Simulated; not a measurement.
# Te2W (Pmn2_1): notebook

One crystal, Te2W, is run at these levels: RPBE, exchange-only PBE; tasks: band structure, single point, equation of state.

Everything below comes from runs of the program. Logs are shortened: lines on timing, memory, paths and dates and some standing lists are left out, and cuts for length are marked.

### 1 The crystal as given

It takes space group Pmn2_1 (No. 31, orthorhombic). Conventional cell: a = 3.496 Å, b = 6.282 Å, c = 14.070 Å, α = 90.00°, β = 90.00°, γ = 90.00°. W (site symmetry m) is surrounded by 6 Te at 2.71 to 2.82 Å and 2 W at 2.86 Å. W (site symmetry m) is surrounded by 6 Te at 2.71 to 2.82 Å and 2 W at 2.86 Å. Around Te (site symmetry m) lie 3 W at 2.71 to 2.72 Å. Around Te (site symmetry m) lie 3 W at 2.81 Å. Around Te (site symmetry m) lie 3 W at 2.71 Å. Te (site symmetry m) has 3 W at 2.82 Å as nearest neighbours.

### 2 Band structure, RPBE

File input.yaml:

```yaml
crystal:
  lattice:
    - [3.496, 0.0, 0.0]
    - [0.0, 6.282, 0.0]
    - [0.0, 0.0, 14.07]
  atoms:
    - { symbol: W, position: [0.0, 0.9005, 0.5] }
    - { symbol: W, position: [0.5, 0.0995, 0.0] }
    - { symbol: W, position: [0.5, 0.5414, 0.5149] }
    - { symbol: W, position: [0.0, 0.4586, 0.0149] }
    - { symbol: Te, position: [0.5, 0.8002, 0.36] }
    - { symbol: Te, position: [0.0, 0.1998, 0.86] }
    - { symbol: Te, position: [0.0, 0.8517, 0.1107] }
    - { symbol: Te, position: [0.5, 0.1483, 0.6107] }
    - { symbol: Te, position: [0.5, 0.3559, 0.1551] }
    - { symbol: Te, position: [0.0, 0.6441, 0.6551] }
    - { symbol: Te, position: [0.0, 0.2941, 0.4035] }
    - { symbol: Te, position: [0.5, 0.7059, 0.9035] }
hamiltonian:
  xc: rpbe
  pseudopotentials: { kind: paw }
kpoints:
  mp_grid: { grid: [8, 5, 2] }
  band_path:
    path:
      - [[0.0, 0.0, 0.0], [0.5, 0.0, 0.0], [0.5, 0.5, 0.0], [0.0, 0.5, 0.0], [0.0, 0.0, 0.0], [0.0, 0.0, 0.5], [0.5, 0.0, 0.5], [0.5, 0.5, 0.5], [0.0, 0.5, 0.5], [0.0, 0.0, 0.5]]
      - [[0.0, 0.5, 0.0], [0.0, 0.5, 0.5]]
      - [[0.5, 0.0, 0.5], [0.5, 0.0, 0.0]]
      - [[0.5, 0.5, 0.0], [0.5, 0.5, 0.5]]
    npoints: 10
scf:
  occupations: { method: fermi_dirac, width: 0.05 }
  n_extra_bands: 30
output:
  forces: true
  stress: true
  eigenvalues: true
  fatbands: false
```

Potentials or basis: built-in PAW.

Run with:

```bash
$ dft run input.yaml --threads 2 --pin off --max-ram 5120MiB --backend cpu --events-out ev --progress --plain --runs-dir out
```

The log of the run:

```text
Warning: RAYON_NUM_THREADS=2 ignored (pool sized by the plan → 2); use --threads N
scf.n_extra_bands = 30 over 92 filled bands (N_el = 184.0): the run solves 122 bands
Engine: dft, x86_64-unknown-linux-gnu
Pseudopotentials: kind: paw
Pseudopotential: W, paw, valence charge 14, recommended cutoff 420 eV (normal), W.paw
Pseudopotential: Te, paw, valence charge 16, recommended cutoff 420 eV (normal), Te.paw
Functional definition: RPBE
  parameter kappa = 0.804
  parameter beta = 0.06672455060314922
  exchange = rpbe_x(kappa = kappa, mu = beta*pi^2/3)
  correlation = pbe_c(beta = beta)
Crystal: 12 atoms, lattice volume = 309.004 Å³
Basis set: ecut = 420 eV, 6041 PW (Γ), exchange–correlation on 48×90×192 points (8 copies of the dense FFT grid, shifted against one another)
Bands: 122, of which v1, the nominal top of the filled ones, is band 92 counted from 1 (91 counted from 0)
Symmetry: 4 space group operations
Space group: Pmn21 (ITA 31), of the structure as read, at distance tolerance 6.8e-5 Å
k-points: 30 of 80
Non-local potential: W, projectors of the file, l = 0: 3, l = 1: 2, l = 2: 2, l = 3: 1
Non-local potential: Te, projectors of the file, l = 0: 2, l = 1: 2, l = 2: 2, l = 3: 2
PAW form: soft (Blöchl's): semilocal exchange-correlation on the pseudo side does not see the compensation charge
PAW frozen core: W, regenerated for the run's functional, and the local potential with it (the file was generated under x = pbe(κ = 0.804, μ = 0.2195149727645171), c = pbe(β = 0.06672455060314922))
PAW frozen core: Te, regenerated for the run's functional, and the local potential with it (the file was generated under x = pbe(κ = 0.804, μ = 0.2195149727645171), c = pbe(β = 0.06672455060314922))
PAW one-centre angular grid: W, 590 points (default); XC on 64 Gauss nodes
PAW one-centre angular grid: Te, 590 points (default); XC on 64 Gauss nodes
Initial density: superposition of atomic densities (neutral atoms: chi_scale 0, normalization atom), corrected by the library's trained network
Initial wavefunctions: pseudopotential atomic-orbital guess
Functional: x = rpbe, c = pbe(β = 0.06672455060314922)
SCF iter   1: F=—  HF=-97501.465586 eV  |F-HF|=—  |Δ(HF+E_count)|=         —  Δρ=4.11e-3  dr2=2.57e-2  ethr=1.77e-3  ⟨swp⟩=6.0  Hψ=15967  notcnv=0  defer=254
preconditioner: auto → LDOS  [metal: Δε(μ)=0.035 eV  Ē_g=9.109 eV  σ=0.050 eV  W_gap=0.17  n_scr=88 (ndim 8)  ℏωp=17.9 eV  f_vac=0.033  D(μ)=2.11/eV (n_scr^D=10)  β→1.0]
SCF iter   2: F=—  HF=-97501.493705 eV  |F-HF|=—  |Δ(HF+E_count)|=   2.81e-2  Δρ=1.72e-3  dr2=4.36e-2  ethr=1.40e-5  ⟨swp⟩=2.0  Hψ=7068  notcnv=0  defer=614
SCF iter   3: F=—  HF=-97501.491648 eV  |F-HF|=—  |Δ(HF+E_count)|=   2.06e-3  Δρ=1.45e-3  dr2=3.21e-2  ethr=1.40e-5  ⟨swp⟩=2.0  Hψ=5492  notcnv=0  defer=614
SCF iter   4: F=—  HF=-97501.488295 eV  |F-HF|=—  |Δ(HF+E_count)|=   3.35e-3  Δρ=5.43e-4  dr2=4.32e-3  ethr=1.40e-5  ⟨swp⟩=2.0  Hψ=3653  notcnv=0  defer=614
SCF iter   5: F=—  HF=-97501.487681 eV  |F-HF|=—  |Δ(HF+E_count)|=   6.14e-4  Δρ=1.40e-4  dr2=2.93e-4  ethr=2.35e-6  ⟨swp⟩=2.0  Hψ=3734  notcnv=0  defer=614
SCF iter   6: F=—  HF=-97501.487645 eV  |F-HF|=—  |Δ(HF+E_count)|=   3.60e-5  Δρ=2.56e-5  dr2=7.11e-6  ethr=1.59e-7  ⟨swp⟩=2.0  Hψ=3884  notcnv=0  defer=614
SCF iter   7: F=—  HF=-97501.487570 eV  |F-HF|=—  |Δ(HF+E_count)|=   7.50e-5  Δρ=1.11e-5  dr2=1.12e-6  ethr=3.86e-9  ⟨swp⟩=2.0  Hψ=4444  notcnv=0  defer=614
SCF iter   8: F=-97501.487570 eV  HF=-97501.487570 eV  |F-HF|=2.08e-8  |Δ(HF+E_count)|=   2.49e-8  Δρ=2.87e-6  dr2=2.06e-8  ethr=5.43e-11  ⟨swp⟩=11.7  Hψ=19897  notcnv=0
SCF 1 converged in 8 iterations: F = -97501.487570 eV  dr2 = 2.06e-8
NSCF: frozen V_eff on 124 k-points
SCF converged after 8 iterations
Free energy (F): -97501.487570 eV
Harris-Foulkes:  -97501.487570 eV  (|F-HF|=2.08e-8)
Internal energy: -97501.468790 eV  (E = F + TS)
E sigma→0 (E₀):  -97501.478180 eV
Entropy (-TS):   -0.018780 eV (-1.565 meV/atom)
Fermi energy:    12.737063 eV
--- Per-component energies (eV) ---
  E_band       = -2483.740280
  E_kinetic    = 3251.449725
  E_local      = -14769.699554  (includes V_loc(G=0)·N_el)
  E_nonlocal   = -2485.755039
  E_hartree    = 8423.373057
  E_xc         = -2066.429688
  E_vxc        = -1789.682993  (∫ρ·V_xc dr)
  E_paw        = -71672.750427  (= ΣΔE_a)
  E_vpaw       = -3536.797008  (= ΣTr[D̂ρ^β])
  E_aug_tail   = -0.001697  (compensation charges beyond the density's cutoff)
  E_ewald      = -18181.272996
  E_core_change = -0.382172  (= ΣΔE_core)
  E_smearing   = -0.018780  (= −TS)
  E_closure    = 0.000000  (closes the sum)
  Σ components = -97501.487570   (vs F -97501.487570, Δ=0.00e0)
--- Forces (eV/Å), atoms counted from 1 ---
  atom   1  W      0.00000000    -0.06031276    -0.03212229
  atom   2  W      0.00000000     0.06031276    -0.03212229
  atom   3  W      0.00000000     0.10071166     0.01835499
  atom   4  W      0.00000000    -0.10071166     0.01835499
  atom   5  Te     0.00000000     0.03488300    -0.31667916
  atom   6  Te     0.00000000    -0.03488300    -0.31667916
  atom   7  Te     0.00000000    -0.00056457     0.14118586
  atom   8  Te     0.00000000     0.00056457     0.14118586
  atom   9  Te     0.00000000     0.04963535     0.28371832
  atom  10  Te     0.00000000    -0.04963535     0.28371832
  atom  11  Te     0.00000000    -0.01983111    -0.09444717
  atom  12  Te     0.00000000     0.01983111    -0.09444717
  max |Σ_I F_I| component: 2.11e-5 eV/Å
--- Stress (GPa, compression-positive) ---
        4.099972       0.000000       0.000000
        0.000000       4.468993       0.000000
        0.000000       0.000000       4.899553
  P = ⅓ Tr σ = 4.4895 GPa (44.895 kbar)
--- Band table (eV; the first three rows and the last of 30) ---
  k-point 0: bands = ["-61.4124", "-61.4124", "-61.3784", "-61.3784", "-25.8173", "-25.8173", "-25.8039", "-25.8038", "-25.7273", "-25.7273", "-25.6282", "-25.6282", "-25.6225", "-25.6225", "-25.4238", "-25.4238", "-24.3669", "-24.3665", "-24.3567", "-24.3564", "-24.3521", "-24.3521", "-24.3436", "-24.3436", "-24.3300", "-24.3297", "-24.3171", "-24.3170", "-24.3124", "-24.3110", "-24.3039", "-24.3038", "-24.2958", "-24.2957", "-24.2873", "-24.2861", "-24.2032", "-24.2032", "-24.1957", "-24.1957", "-24.1867", "-24.1866", "-24.1786", "-24.1785", "-24.1428", "-24.1427", "-24.1318", "-24.1318", "-24.0956", "-24.0955", "-24.0932", "-24.0931", "-24.0881", "-24.0881", "-24.0821", "-24.0820", "-0.7054", "-0.4640", "0.3849", "0.8064", "1.3742", "1.5521", "1.5719", "1.7642", "6.3673", "6.4396", "6.6428", "7.4456", "7.6056", "7.8958", "8.3129", "8.4121", "9.0902", "9.9779", "10.0565", "10.0581", "10.1340", "10.1572", "10.2735", "10.6417", "10.9279", "10.9443", "11.2478", "11.4890", "11.7390", "11.9326", "12.1005", "12.2120", "12.3896", "12.6105", "12.6261", "12.7082", "13.5881", "13.7518", "13.8214", "13.9218", "13.9619", "14.7215", "14.7785", "15.0638", "15.1723", "15.3651", "15.8909", "15.9395", "16.0652", "16.3155", "16.3690", "16.5128", "16.9307", "17.1471", "17.3096", "17.6052", "18.2144", "18.4722", "19.0153", "19.4491", "19.6322", "19.9306", "20.1830", "20.2853", "20.5795", "21.0670"]
[... 3 lines left out ...]
```

Wall time 3.1 min (2 threads of AMD EPYC 7B13 (Zen 3), shared host); peak memory 2.3 GiB.

What came out:

```
Free energy            : -97501.4876 eV
Pressure               : 4.5 GPa
Largest force          : 0.319 eV/Å
Band gap on the k mesh : none (metal or under the smearing width)
```

Forces on the atoms (eV/Å):
```
W    0.000 -0.060 -0.032
W    0.000  0.060 -0.032
W    0.000  0.101  0.018
W    0.000 -0.101  0.018
Te   0.000  0.035 -0.317
Te   0.000 -0.035 -0.317
Te   0.000 -0.001  0.141
Te   0.000  0.001  0.141
Te   0.000  0.050  0.284
Te   0.000 -0.050  0.284
Te   0.000 -0.020 -0.094
Te   0.000  0.020 -0.094
```

Stress tensor (GPa, compression positive):
```
4.10 0.00 0.00
0.00 4.47 0.00
0.00 0.00 4.90
```

Levels at the corners of the path, in eV from the Fermi level:
| point | band 89 | band 90 | band 91 | band 92 | band 93 | band 94 | band 95 | band 96 |
| --- | --- | --- | --- | --- | --- | --- | --- | --- |
| Γ | -0.35 | -0.13 | -0.11 | -0.03 | 0.85 | 1.01 | 1.08 | 1.18 |
| X | -1.65 | -1.65 | -1.62 | -1.62 | 1.38 | 1.38 | 1.55 | 1.55 |
| S | -1.14 | -1.14 | -1.09 | -1.09 | 1.38 | 1.38 | 1.40 | 1.40 |
| Y | -0.88 | -0.87 | -0.73 | -0.66 | 0.26 | 0.30 | 0.69 | 0.76 |
| Γ | -0.35 | -0.13 | -0.11 | -0.03 | 0.85 | 1.01 | 1.08 | 1.18 |
| Z | -0.14 | -0.14 | -0.09 | -0.09 | 0.89 | 0.89 | 1.15 | 1.15 |
| U | -1.66 | -1.66 | -1.55 | -1.55 | 1.32 | 1.32 | 1.52 | 1.52 |
| R | -1.15 | -1.15 | -1.09 | -1.09 | 1.34 | 1.34 | 1.41 | 1.41 |
| T | -0.88 | -0.88 | -0.56 | -0.56 | 0.29 | 0.29 | 0.72 | 0.72 |
| Z | -0.14 | -0.14 | -0.09 | -0.09 | 0.89 | 0.89 | 1.15 | 1.15 |
| Y | -0.88 | -0.87 | -0.73 | -0.66 | 0.26 | 0.30 | 0.69 | 0.76 |
| T | -0.88 | -0.88 | -0.56 | -0.56 | 0.29 | 0.29 | 0.72 | 0.72 |
| U | -1.66 | -1.66 | -1.55 | -1.55 | 1.32 | 1.32 | 1.52 | 1.52 |
| X | -1.65 | -1.65 | -1.62 | -1.62 | 1.38 | 1.38 | 1.55 | 1.55 |
| S | -1.14 | -1.14 | -1.09 | -1.09 | 1.38 | 1.38 | 1.40 | 1.40 |
| R | -1.15 | -1.15 | -1.09 | -1.09 | 1.34 | 1.34 | 1.41 | 1.41 |

Caveat: spin-orbit coupling is left out, which moves the levels of the heavy elements; this functional lacks dispersion, which binds the layers, so the pressure and a relaxed spacing across them are unreliable; the PAW data sets come from PBE, with cores solved anew for the run's functional, which leaves a small shift of forces and pressure.

### 3 Single point, exchange-only PBE, 24.21 Å³/atom (volume scaled by 0.94)

File input.yaml:

```yaml
crystal:
  lattice:
    - [3.4246330361, 0.0, 0.0]
    - [0.0, 6.153759935, 0.0]
    - [0.0, 0.0, 13.7827765496]
  atoms:
    - { symbol: W, position: [0.0, 0.9005, 0.5] }
    - { symbol: W, position: [0.5, 0.0995, 0.0] }
    - { symbol: W, position: [0.5, 0.5414, 0.5149] }
    - { symbol: W, position: [0.0, 0.4586, 0.0149] }
    - { symbol: Te, position: [0.5, 0.8002, 0.36] }
    - { symbol: Te, position: [0.0, 0.1998, 0.86] }
    - { symbol: Te, position: [0.0, 0.8517, 0.1107] }
    - { symbol: Te, position: [0.5, 0.1483, 0.6107] }
    - { symbol: Te, position: [0.5, 0.3559, 0.1551] }
    - { symbol: Te, position: [0.0, 0.6441, 0.6551] }
    - { symbol: Te, position: [0.0, 0.2941, 0.4035] }
    - { symbol: Te, position: [0.5, 0.7059, 0.9035] }
hamiltonian:
  xc: { exchange: pbe, correlation: none }
  pseudopotentials: { kind: paw }
kpoints:
  mp_grid: { grid: [8, 5, 2] }
scf:
  occupations: { method: fermi_dirac, width: 0.05 }
output:
  forces: true
  stress: true
  eigenvalues: true
  write_density: true
  write_potential: true
  elf: true
  volumetric_format: npy
```

Potentials or basis: built-in PAW.

Run with:

```bash
$ dft run input.yaml --threads 2 --pin off --max-ram 5120MiB --backend cpu --events-out ev --progress --plain --runs-dir out
```

Run time: 56 s. Hardware: 2 threads of AMD EPYC 7B13 (Zen 3), shared host; peak memory 1.1 GiB.

Results (log left out):

* Free energy: -96271.4255 eV
* Pressure: 25.6 GPa
* Largest force: 2.486 eV/Å
* Band gap on the k mesh: none (metal or under the smearing width)

Caveat: the PAW data sets come from PBE, with cores solved anew for the run's functional, which leaves a small shift of forces and pressure; forces of over 1 eV/Å show positions far from the minimum, so gaps and moduli don't describe the material at rest.

### 4 Single point, exchange-only PBE, 24.72 Å³/atom (volume scaled by 0.96)

Changes to input.yaml since step 3:

```diff
@@ -2,5 +2,5 @@
   lattice:
-    - [3.4246330361, 0.0, 0.0]
-    - [0.0, 6.153759935, 0.0]
-    - [0.0, 0.0, 13.7827765496]
+    - [3.4487509647, 0.0, 0.0]
+    - [0.0, 6.1970977004, 0.0]
+    - [0.0, 0.0, 13.8798415543]
   atoms:
@@ -29,5 +29 @@
   eigenvalues: true
-  write_density: true
-  write_potential: true
-  elf: true
-  volumetric_format: npy
```

Run with:

```bash
$ dft run input.yaml --threads 2 --pin off --max-ram 5120MiB --backend cpu --events-out ev --progress --plain --runs-dir out
```

Run time: 38 s. Hardware: 2 threads of AMD EPYC 7B13 (Zen 3), shared host; peak memory 1.1 GiB.

The run converged. Its results:

| Property | Result |
| --- | --- |
| Free energy | -96272.3469 eV |
| Pressure | 22.2 GPa |
| Largest force | 2.070 eV/Å |
| Band gap on the k mesh | none (metal or under the smearing width) |

Caveat: the PAW data sets come from PBE, with cores solved anew for the run's functional, which leaves a small shift of forces and pressure; forces of over 1 eV/Å show positions far from the minimum, so gaps and moduli don't describe the material at rest.

### 5 Single point, exchange-only PBE, 25.24 Å³/atom (volume scaled by 0.98)

Changes to input.yaml since step 4:

```diff
@@ -2,5 +2,5 @@
   lattice:
-    - [3.4487509647, 0.0, 0.0]
-    - [0.0, 6.1970977004, 0.0]
-    - [0.0, 0.0, 13.8798415543]
+    - [3.4725362058, 0.0, 0.0]
+    - [0.0, 6.2398376558, 0.0]
+    - [0.0, 0.0, 13.9755676245]
   atoms:
```

Run with:

```bash
$ dft run input.yaml --threads 2 --pin off --max-ram 5120MiB --backend cpu --events-out ev --progress --plain --runs-dir out
```

Run time: 40 s. Hardware: 2 threads of AMD EPYC 7B13 (Zen 3), shared host; peak memory 1.1 GiB.

It converged, with:

| Property | Result |
| --- | --- |
| Free energy | -96273.1417 eV |
| Pressure | 19.1 GPa |
| Largest force | 1.686 eV/Å |
| Band gap on the k mesh | none (metal or under the smearing width) |

Caveat: the PAW data sets come from PBE, with cores solved anew for the run's functional, which leaves a small shift of forces and pressure; forces of over 1 eV/Å show positions far from the minimum, so gaps and moduli don't describe the material at rest.

### 6 Single point, exchange-only PBE, 25.75 Å³/atom

Changes to input.yaml since step 5:

```diff
@@ -2,5 +2,5 @@
   lattice:
-    - [3.4725362058, 0.0, 0.0]
-    - [0.0, 6.2398376558, 0.0]
-    - [0.0, 0.0, 13.9755676245]
+    - [3.496, 0.0, 0.0]
+    - [0.0, 6.282, 0.0]
+    - [0.0, 0.0, 14.07]
   atoms:
@@ -29 +29,5 @@
   eigenvalues: true
+  write_density: true
+  write_potential: true
+  elf: true
+  volumetric_format: npy
```

Potentials or basis: built-in PAW.

Run with:

```bash
$ dft run input.yaml --threads 2 --pin off --max-ram 5120MiB --backend cpu --events-out ev --progress --plain --runs-dir out
```

Run time: 59 s. Hardware: 2 threads of AMD EPYC 7B13 (Zen 3), shared host; peak memory 1.1 GiB.

It converged, with:

- Free energy: -96273.8220 eV
- Pressure: 16.2 GPa
- Largest force: 1.331 eV/Å
- Band gap on the k mesh: none (metal or under the smearing width)

Caveat: the PAW data sets come from PBE, with cores solved anew for the run's functional, which leaves a small shift of forces and pressure; forces of over 1 eV/Å show positions far from the minimum, so gaps and moduli don't describe the material at rest.

### 7 Single point, exchange-only PBE, 26.27 Å³/atom (volume scaled by 1.02)

Changes to input.yaml since step 6:

```diff
@@ -2,5 +2,5 @@
   lattice:
-    - [3.496, 0.0, 0.0]
-    - [0.0, 6.282, 0.0]
-    - [0.0, 0.0, 14.07]
+    - [3.5191529926, 0.0, 0.0]
+    - [0.0, 6.3236038615, 0.0]
+    - [0.0, 0.0, 14.1631815235]
   atoms:
```

Run with:

```bash
$ dft run input.yaml --threads 2 --pin off --max-ram 5120MiB --backend cpu --events-out ev --progress --plain --runs-dir out
```

It took 60 s on 2 threads of AMD EPYC 7B13 (Zen 3), shared host; peak memory 1.2 GiB.

Results (log left out):

* Free energy: -96274.3984 eV
* Pressure: 13.7 GPa
* Largest force: 1.003 eV/Å
* Band gap on the k mesh: none (metal or under the smearing width)

Caveat: the PAW data sets come from PBE, with cores solved anew for the run's functional, which leaves a small shift of forces and pressure; forces of over 1 eV/Å show positions far from the minimum, so gaps and moduli don't describe the material at rest.

### 8 Single point, exchange-only PBE, 26.78 Å³/atom (volume scaled by 1.04)

Changes to input.yaml since step 7:

```diff
@@ -2,5 +2,5 @@
   lattice:
-    - [3.5191529926, 0.0, 0.0]
-    - [0.0, 6.3236038615, 0.0]
-    - [0.0, 0.0, 14.1631815235]
+    - [3.5420052758, 0.0, 0.0]
+    - [0.0, 6.3646673748, 0.0]
+    - [0.0, 0.0, 14.2551528117]
   atoms:
```

Run with:

```bash
$ dft run input.yaml --threads 2 --pin off --max-ram 5120MiB --backend cpu --events-out ev --progress --plain --runs-dir out
```

Run time: 61 s. Hardware: 2 threads of AMD EPYC 7B13 (Zen 3), shared host; peak memory 1.2 GiB.

The run converged. Its results:

```
Free energy            : -96274.8806 eV
Pressure               : 11.4 GPa
Largest force          : 0.700 eV/Å
Band gap on the k mesh : none (metal or under the smearing width)
```

Caveat: the PAW data sets come from PBE, with cores solved anew for the run's functional, which leaves a small shift of forces and pressure.

### 9 Single point, exchange-only PBE, 27.30 Å³/atom (volume scaled by 1.06)

Changes to input.yaml since step 8:

```diff
@@ -2,5 +2,5 @@
   lattice:
-    - [3.5420052758, 0.0, 0.0]
-    - [0.0, 6.3646673748, 0.0]
-    - [0.0, 0.0, 14.2551528117]
+    - [3.5645664272, 0.0, 0.0]
+    - [0.0, 6.4052077505, 0.0]
+    - [0.0, 0.0, 14.3459524115]
   atoms:
@@ -29,5 +29 @@
   eigenvalues: true
-  write_density: true
-  write_potential: true
-  elf: true
-  volumetric_format: npy
```

Potentials or basis: built-in PAW.

Run with:

```bash
$ dft run input.yaml --threads 2 --pin off --max-ram 5120MiB --backend cpu --events-out ev --progress --plain --runs-dir out
```

Wall time 43 s (2 threads of AMD EPYC 7B13 (Zen 3), shared host); peak memory 1.2 GiB.

Results (log left out):

```
Free energy            : -96275.2773 eV
Pressure               : 9.2 GPa
Largest force          : 0.421 eV/Å
Band gap on the k mesh : none (metal or under the smearing width)
```

Caveat: the PAW data sets come from PBE, with cores solved anew for the run's functional, which leaves a small shift of forces and pressure.

### 10 Equation of state, exchange-only PBE

Potentials or basis: built-in PAW.

No new run: the results of the series are fitted here.

Results:

```
Equilibrium volume : outside the volumes run
```

Energy against volume, from the lowest point:
```
volume (Å³/atom)  energy (meV/atom)
          24.205             320.98
          24.720             244.20
          25.235             177.96
          25.750             121.27
          26.265              73.24
          26.780              33.06
          27.295               0.00
```

Caveat: the potentials were made for another functional, which shifts forces and pressure.
